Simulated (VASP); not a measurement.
# Li (Im-3m) in VASP: further runs

The runs below take Li through relaxation of cell and atoms, single point, with r2SCAN.

All numbers are computed with VASP 6.6.1; they aren't measurements. Logs are shortened: lines on timing, memory, paths and dates and some standing lists are left out, and cuts for length are marked.

## (1) Starting point

Symmetry: Im-3m, No. 229, cubic system. The conventional cell has a = 3.500 Å, b = 3.500 Å, c = 3.500 Å, α = 90.00°, β = 90.00°, γ = 90.00°. Li (site symmetry m-3m) has 8 Li at 3.03 Å as nearest neighbours.

## (2) Relaxation of cell and atoms, r2SCAN

The input, POSCAR:

```
Li
1.0
   -1.7500000000      1.7500000000      1.7500000000
    1.7500000000     -1.7500000000      1.7500000000
    1.7500000000      1.7500000000     -1.7500000000
Li
1
Direct
    0.0000000000      0.0000000000      0.0000000000
```

The input, INCAR.step1:

```
SYSTEM = Li
PREC     = Accurate       ! precision mode
ENCUT    = 600            ! plane-wave cutoff, eV
ISMEAR   = 0              ! smearing method
SIGMA    = 0.1            ! smearing width, eV
LREAL    = .FALSE.        ! projectors in reciprocal space
LASPH    = .TRUE.         ! aspherical terms in the spheres
NELM     = 100            ! most SCF steps
GGA      = PE             ! functional
ALGO     = Normal         ! electronic algorithm
EDIFF    = 1E-4           ! SCF threshold, eV
LWAVE    = .TRUE.         ! write WAVECAR
LCHARG   = .FALSE.        ! write CHGCAR
```

The input, INCAR.step2:

```
SYSTEM = Li
PREC     = Accurate       ! precision mode
ENCUT    = 600            ! plane-wave cutoff, eV
EDIFF    = 1E-7           ! SCF threshold, eV
ISMEAR   = 0              ! smearing method
SIGMA    = 0.1            ! smearing width, eV
LREAL    = .FALSE.        ! projectors in reciprocal space
LASPH    = .TRUE.         ! aspherical terms in the spheres
NELM     = 100            ! most SCF steps
ALGO     = Normal         ! electronic algorithm
ISIF     = 3              ! what is computed and relaxed
LWAVE    = .FALSE.        ! write WAVECAR
LCHARG   = .FALSE.        ! write CHGCAR
METAGGA  = R2SCAN         ! meta-GGA
LMIXTAU  = .TRUE.       
IBRION   = 2              ! ionic algorithm
NSW      = 100            ! ionic steps
EDIFFG   = -0.005         ! ionic threshold
ISTART   = 1
```

The input, KPOINTS:

```
Automatic mesh
0
G
  16 16 16
  0 0 0
```

Potentials or basis: VASP PAW PBE potentials, release 64 (Li_sv).

On the command line:

```console
$ cat potpaw_PBE.64/Li_sv/POTCAR > POTCAR
$ cp INCAR.step1 INCAR
$ mpirun -np 1 vasp_std > vasp.out
$ cp INCAR.step2 INCAR
$ mpirun -np 1 vasp_std > vasp.out
```

OUTCAR:

```text
SYSTEM = Li
   PREC = Accurate
   ENCUT = 600
   EDIFF = 1E-7
   ISMEAR = 0
   LREAL = .FALSE.
   LASPH = .TRUE.
   NELM = 100
   ISIF = 3
   METAGGA = R2SCAN
   IBRION = 2
   NSW = 100
   EDIFFG = -0.005
   ISTART = 1

 ion  position               nearest neighbor table
   1  0.000  0.000  0.000-

  LATTYP: Found a body centered cubic cell.
 ALAT       =     3.5000000000

  Lattice vectors:

 A1 = (  -1.7500000000,   1.7500000000,   1.7500000000)
 A2 = (   1.7500000000,  -1.7500000000,   1.7500000000)
 A3 = (   1.7500000000,   1.7500000000,  -1.7500000000)

Analysis of symmetry for initial positions (statically):
=====================================================================
 Subroutine PRICEL returns:
 Original cell was already a primitive cell.

 Routine SETGRP: Setting up the symmetry group for a
 body centered cubic supercell.

 Subroutine GETGRP returns: Found 48 space group operations
 (whereof 48 operations were pure point group operations)
 out of a pool of 48 trial point group operations.

The static configuration has the point symmetry O_h .

Analysis of symmetry for dynamics (positions and initial velocities):
=====================================================================
 Subroutine PRICEL returns:
 Original cell was already a primitive cell.

 Routine SETGRP: Setting up the symmetry group for a
 body centered cubic supercell.

 Subroutine GETGRP returns: Found 48 space group operations
 (whereof 48 operations were pure point group operations)
 out of a pool of 48 trial point group operations.

The dynamic configuration has the point symmetry O_h .

 Subroutine INISYM returns: Found 48 space group operations
 (whereof 48 operations are pure point group operations),
 and found     1 'primitive' translations

----------------------------------------------------------------------------------------

                                     Primitive cell

  volume of cell :      21.4375

  direct lattice vectors                    reciprocal lattice vectors
    -1.750000000  1.750000000  1.750000000     0.000000000  0.285714286  0.285714286
     1.750000000 -1.750000000  1.750000000     0.285714286  0.000000000  0.285714286
     1.750000000  1.750000000 -1.750000000     0.285714286  0.285714286  0.000000000

  length of vectors
     3.031088913  3.031088913  3.031088913     0.404061018  0.404061018  0.404061018

  position of ions in fractional coordinates (direct lattice)
     0.000000000  0.000000000  0.000000000

  ion indices of the primitive-cell ions
   primitive index   ion index
                 1           1

----------------------------------------------------------------------------------------

 KPOINTS: Automatic mesh

Automatic generation of k-mesh.
 Grid dimensions read from file:
 generate k-points for:   16   16   16

 Generating k-lattice:

  Cartesian coordinates                     Fractional coordinates (reciprocal lattice)
     0.000000000  0.017857143  0.017857143     0.062500000  0.000000000  0.000000000
     0.017857143  0.000000000  0.017857143     0.000000000  0.062500000  0.000000000
     0.017857143  0.017857143  0.000000000     0.000000000  0.000000000  0.062500000

  Length of vectors
     0.025253814  0.025253814  0.025253814

  Shift w.r.t. Gamma in fractional coordinates (k-lattice)
     0.000000000  0.000000000  0.000000000

 Subroutine IBZKPT returns following result:
 ===========================================

 Found    145 irreducible k-points:

 Following reciprocal coordinates:
            Coordinates               Weight
  0.000000  0.000000  0.000000      1.000000
  0.062500  0.000000  0.000000     12.000000
  0.125000  0.000000  0.000000     12.000000
  0.187500  0.000000  0.000000     12.000000
  0.250000  0.000000  0.000000     12.000000
  0.312500  0.000000  0.000000     12.000000
[... 16 lines left out ...]
  0.187500  0.187500  0.000000     24.000000
  0.250000  0.187500 -0.000000     48.000000
 [... further k-points ...]
   k-points           NKPTS =    145   k-points in BZ     NKDIM =    145   number of bands    NBANDS=      5
   number of dos      NEDOS =    301   number of ions     NIONS =      1
   total plane-waves  NPLWV =  13824
   dimension x,y,z NGX =    24 NGY =   24 NGZ =   24
   dimension x,y,z NGXF=    48 NGYF=   48 NGZF=   48
   ions per type =               1
   NGX,Y,Z   is equivalent  to a cutoff of  13.16, 13.16, 13.16 a.u.
   NGXF,Y,Z  is equivalent  to a cutoff of  26.33, 26.33, 26.33 a.u.
 SYSTEM =  Li
   PREC   = accura    normal or accurate (medium, high low for compatibility)
   ISTART =      1    job   : 0-new  1-cont  2-samecut
   ICHARG =      0    charge: 1-file 2-atom 10-const
   ISPIN  =      1    spin polarized calculation?
   LNONCOLLINEAR =      F non collinear calculations
   LSORBIT =      F    spin-orbit coupling
   LASPH  =      T    aspherical Exc in radial PAW
   ENCUT  =  600.0 eV  44.10 Ry    6.64 a.u.   6.05  6.05  6.05*2*pi/ulx,y,z
   NELM   =    100;   NELMIN=  2; NELMDL=  0     # of ELM steps
   EDIFF  = 0.1E-06   stopping-criterion for ELM
   LREAL  =      F    real-space projection
   EDIFFG = -.5E-02   stopping-criterion for IOM
   NSW    =    100    number of steps for IOM
   IBRION =      2    ionic relax: 0-MD 1-quasi-New 2-CG
   NFREE  =      1    steps in history (QN), initial steepest desc. (CG)
   ISIF   =      3    stress and relaxation
   ISYM   =      2    0-nonsym 1-usesym 2-fastsym
   POTIM  = 0.5000    time-step for ionic-motion
   TEBEG  =    0.0;   TEEND  =   0.0 temperature during run
   PSTRESS=    0.0 pullay stress
   NELECT =       3.0000    total number of electrons
   NUPDOWN=      -1.0000    fix difference up-down
   EMIN   =  10.00;   EMAX   =-10.00  energy-range for DOS
   EFERMI =   0.00;   METHOD = LEGACY
   ISMEAR =     0;   SIGMA  =   0.10  broadening in eV -4-tet -1-fermi 0-gaus
   EFERMI_NEDOS =   21; number of points for ismear=-14 and -15
   IALGO  =     38    algorithm
   IMIX   =      4    mixing-type and parameters
     AMIX     =   0.40;   BMIX     =  1.00
     AMIX_MAG =   1.60;   BMIX_MAG =  1.00
  volume/ion in A,a.u.               =      21.44       144.67
  Fermi-wavevector in a.u.,A,eV,Ry     =   0.849944  1.606162  9.828924  0.722406
  Thomas-Fermi vector in A             =   1.965845
   LORBIT       =      0    0 simple, 1 ext, 2 COOP (PROOUT), +10 PAW based schemes
   METAGGA = R2SCAN    functional components
   LHFCALC =     F    Hartree Fock is set to
   AEXX    =    0.0000 exact exchange contribution
   IVDW    =     0    specifies the selected vdW correction
   LEPSILON=     F    determine dielectric tensor
   LRPA    =     F    only Hartree local field effects (RPA)
 conjugate gradient relaxation of ions
 non-spin polarized calculation
 Gauss-broadening in eV      SIGMA  =   0.10
  energy-cutoff  :      600.00
  volume of cell :       21.44
 maximum number of plane-waves:       736
   NGX = 13   NGY = 13   NGZ = 13

--------------------------------------- Ionic step        1  -------------------------------------------

 number of electron       2.9999990 magnetization

 Free energy of the ion-electron system (eV)
  ---------------------------------------------------
  ext. energy  EPLUGINS =         0.00000000
  ---------------------------------------------------
  free energy    TOTEN  =        -2.38445417 eV

  energy without entropy =       -2.38169670  energy(sigma->0) =       -2.38307543

------------------------ aborting loop because EDIFF is reached ----------------------------------------

  FORCE on cell =-STRESS in cart. coord.  units (eV):
  Direction    XX          YY          ZZ          XY          YZ          ZX
  --------------------------------------------------------------------------------------
  -------------------------------------------------------------------------------------
  Total       -0.0618938     -0.0618938     -0.0618938      0.0000000     -0.0000000     -0.0000000
  in kB       -4.6257658     -4.6257658     -4.6257658      0.0000000     -0.0000000     -0.0000000
  external PRESSURE =      -4.6257658 kB  Pullay stress =       0.0000000 kB

 VOLUME and BASIS-vectors are now :
 -----------------------------------------------------------------------------
  energy-cutoff  :      600.00
  volume of cell :       21.44
      direct lattice vectors                 reciprocal lattice vectors
    -1.750000000  1.750000000  1.750000000     0.000000000  0.285714286  0.285714286
     1.750000000 -1.750000000  1.750000000     0.285714286  0.000000000  0.285714286
     1.750000000  1.750000000 -1.750000000     0.285714286  0.285714286  0.000000000
[... 36 lines left out ...]
 POSITION                                       TOTAL-FORCE (eV/Angst)
 -----------------------------------------------------------------------------------
      0.00000      0.00000      0.00000         0.000000     -0.000000     -0.000000
 -----------------------------------------------------------------------------------
    total drift:                               -0.000000      0.000000     -0.000000

  FREE ENERGIE OF THE ION-ELECTRON SYSTEM (eV)
  ---------------------------------------------------
  free  energy   TOTEN  =        -2.3848600648 eV

  energy  without entropy=       -2.3821058475  energy(sigma->0) =       -2.38348296

--------------------------------------- Ionic step        3  -------------------------------------------

 number of electron       2.9999994 magnetization

 Free energy of the ion-electron system (eV)
  ---------------------------------------------------
  ext. energy  EPLUGINS =         0.00000000
  ---------------------------------------------------
  free energy    TOTEN  =        -2.38455921 eV

  energy without entropy =       -2.38183117  energy(sigma->0) =       -2.38319519

 E-fermi :   0.5709     XC(G=0):  -7.3934

 val. band max:        0.5444429914   @ k =   0.2500   0.2500   0.0000
 cond. band min:       0.5834631466   @ k =   0.3125   0.1875   0.0000
 fundamental gap:      0.0390201551
 Fermi energy:         0.5708733247

 k-point     1 :       0.0000    0.0000    0.0000
  band No.  band energies     occupation
      1     -47.5176      2.00000
      2      -3.2660      2.00000
      3      16.6593      0.00000
      4      16.6604      0.00000
      5      16.6604      0.00000

 k-point     2 :       0.0625    0.0000    0.0000
  band No.  band energies     occupation
      1     -47.5169      2.00000
      2      -3.1860      2.00000
      3      16.0166      0.00000
      4      16.1890      0.00000
      5      16.4978      0.00000

 k-point     3 :       0.1250    0.0000    0.0000
  band No.  band energies     occupation
      1     -47.5151      2.00000
      2      -2.9466      2.00000
      3      14.2534      0.00000
      4      15.2491      0.00000
      5      16.0413      0.00000
[... 153 lines left out ...]
 k-point    23 :       0.1875    0.1875    0.0000
  band No.  band energies     occupation
      1     -47.5040      2.00000
      2      -1.1059      2.00000
      3       8.6023      0.00000
      4      10.1847      0.00000
      5      13.1540      0.00000

 k-point    24 :       0.2500    0.1875   -0.0000
  band No.  band energies     occupation
      1     -47.5012      2.00000
      2      -0.3167      2.00000
      3       6.9832      0.00000
      4       9.3770      0.00000
      5      12.7092      0.00000

 [... further k-points ...]

------------------------ aborting loop because EDIFF is reached ----------------------------------------

  FORCE on cell =-STRESS in cart. coord.  units (eV):
  Direction    XX          YY          ZZ          XY          YZ          ZX
  --------------------------------------------------------------------------------------
  -------------------------------------------------------------------------------------
  Total       -0.0049180     -0.0049180     -0.0049180      0.0000000      0.0000000      0.0000000
  in kB       -0.3810467     -0.3810467     -0.3810467      0.0000000      0.0000000      0.0000000
  external PRESSURE =      -0.3810467 kB  Pullay stress =       0.0000000 kB

 VOLUME and BASIS-vectors are now :
 -----------------------------------------------------------------------------
  energy-cutoff  :      600.00
  volume of cell :       20.68
      direct lattice vectors                 reciprocal lattice vectors
    -1.729098549  1.729098549  1.729098549     0.000000000  0.289168018  0.289168018
     1.729098549 -1.729098549  1.729098549     0.289168018  0.000000000  0.289168018
     1.729098549  1.729098549 -1.729098549     0.289168018  0.289168018  0.000000000

 POSITION                                       TOTAL-FORCE (eV/Angst)
 -----------------------------------------------------------------------------------
      0.00000      0.00000      0.00000        -0.000000      0.000000     -0.000000
 -----------------------------------------------------------------------------------
    total drift:                                0.000000      0.000000     -0.000000

  FREE ENERGIE OF THE ION-ELECTRON SYSTEM (eV)
  ---------------------------------------------------
  free  energy   TOTEN  =        -2.3845592147 eV

  energy  without entropy=       -2.3818311730  energy(sigma->0) =       -2.38319519

 reached required accuracy - stopping structural energy minimisation
```

It took 88 s on 1 thread of Intel Xeon 6975P-C (Granite Rapids), shared host; peak memory 0.14 GiB.

Results:

```yaml
Free_energy: -2.3846 eV
Relaxed_volume: 20.68 Å³/atom
Relaxed_cell: a = 2.995 Å, b = 2.995 Å, c = 2.995 Å, α = 109.47°, β = 109.47°, γ = 109.47°
Space_group_after_relaxing_to_0.05_Å: Im-3m (No. 229)
Energy_gained_by_relaxing: 0.1 meV/atom
Ionic_steps: 3
Pressure_after_relaxing: 0.0 GPa
Band_gap_on_the_k_mesh: none (metal or under the smearing width)
```

The path:
| step | energy change (eV) | largest force (eV/Å) | pressure (GPa) | volume (Å³) |
| --- | --- | --- | --- | --- |
| 1 | 0.0000 | 0.0000 | -0.46 | 21.44 |
| 2 | -0.0004 | 0.0000 | -0.39 | 21.25 |
| 3 | -0.0001 | 0.0000 | -0.04 | 20.68 |

Final structure:
```xyz
1
Lattice="-1.7291 1.7291 1.7291 1.7291 -1.7291 1.7291 1.7291 1.7291 -1.7291" Properties=species:S:1:pos:R:3 pbc="T T T"
Li    0.0000    0.0000    0.0000
```

Caveat: the cutoff is under 1.25 times the usual one of these potentials, so pressure, stress and relaxed cells hold a basis-set (Pulay) error; the PAW data sets were made with another functional, which shifts forces and pressure a little.

## (3) Single point, r2SCAN

The input, POSCAR:

```
Li5O
1.0
    3.4770929275      0.0000000000      0.0000000000
    0.0000000000      3.4770929275      0.0000000000
    0.0000000000      0.0000000000     25.9541858549
Li O
5 1
Direct
    0.5000000000      0.5000000000      0.3275001592
    0.0000000000      0.0000000000      0.3944853644
    0.5000000000      0.5000000000      0.4559316149
    0.0000000000      0.0000000000      0.5332988487
    0.5000000000      0.5000000000      0.6112292763
    0.0000000000      0.0000000000      0.5981762616
```

The input, INCAR.step1:

```
PREC = Accurate
ENCUT = 520
ISMEAR = 0
SIGMA = 0.1
LREAL = False
LASPH = True
NELM = 100
LDIPOL = True
IDIPOL = 3
DIPOL = 0.5 0.5 0.487
NBANDS = 20
GGA = PE
ALGO = Normal
EDIFF = 1E-4
LWAVE = True
LCHARG = False
```

The input, INCAR.step2:

```
PREC = Accurate
ENCUT = 520
EDIFF = 1E-6
ISMEAR = 0
SIGMA = 0.1
LREAL = False
LASPH = True
NELM = 100
ALGO = Normal
ISIF = 2
LWAVE = False
LCHARG = False
LDIPOL = True
IDIPOL = 3
DIPOL = 0.5 0.5 0.487
METAGGA = R2SCAN
LMIXTAU = True
NBANDS = 20
ISTART = 1
```

The input, KPOINTS:

```
regular mesh
0
Gamma
  8 8 1
```

Potentials or basis: VASP PAW PBE potentials, release 64 (Li_sv, O).

On the command line:

```console
$ cat potpaw_PBE.64/Li_sv/POTCAR potpaw_PBE.64/O/POTCAR > POTCAR
$ cp INCAR.step1 INCAR
$ mpirun -np 1 vasp_std > vasp.out
$ cp INCAR.step2 INCAR
$ mpirun -np 1 vasp_std > vasp.out
```

Run time: 16 min. Hardware: 1 thread of Intel Xeon 6975P-C (Granite Rapids), shared host; peak memory 0.45 GiB.

It converged, with:

| Quantity | Value |
| --- | --- |
| Free energy | -20.0716 eV |
| Largest force | 0.134 eV/Å |
| Band gap on the k mesh | none (metal or under the smearing width) |

Forces on the atoms (eV/Å):
```
Li   0.000  0.000  0.002
Li   0.000  0.000  0.013
Li   0.000  0.000  0.000
Li   0.000  0.000 -0.115
Li   0.000  0.000 -0.034
O    0.000  0.000  0.134
```

Levels at points of the mesh, in eV from the Fermi level:
```
           k point  band 8  band 9  band 10  band 11  band 12  band 13  band 14  band 15
(0.00, 0.00, 0.00)   -1.82   -0.92    -0.11    -0.11     0.17     2.25     3.27     4.37
(0.50, 0.00, 0.00)   -0.73   -0.70    -0.55     0.10     0.29     1.57     2.86     4.25
(0.50, 0.50, 0.00)   -1.32   -0.31     0.91     0.91     2.95     2.95     3.41     3.73
```

Caveat: the cutoff is under 1.25 times the usual one of these potentials, so pressure, stress and relaxed cells hold a basis-set (Pulay) error; the PAW data sets were made with another functional, which shifts forces and pressure a little; an odd number of electrons without spin polarisation forces a metal; a magnetic or distorted state may lie lower.
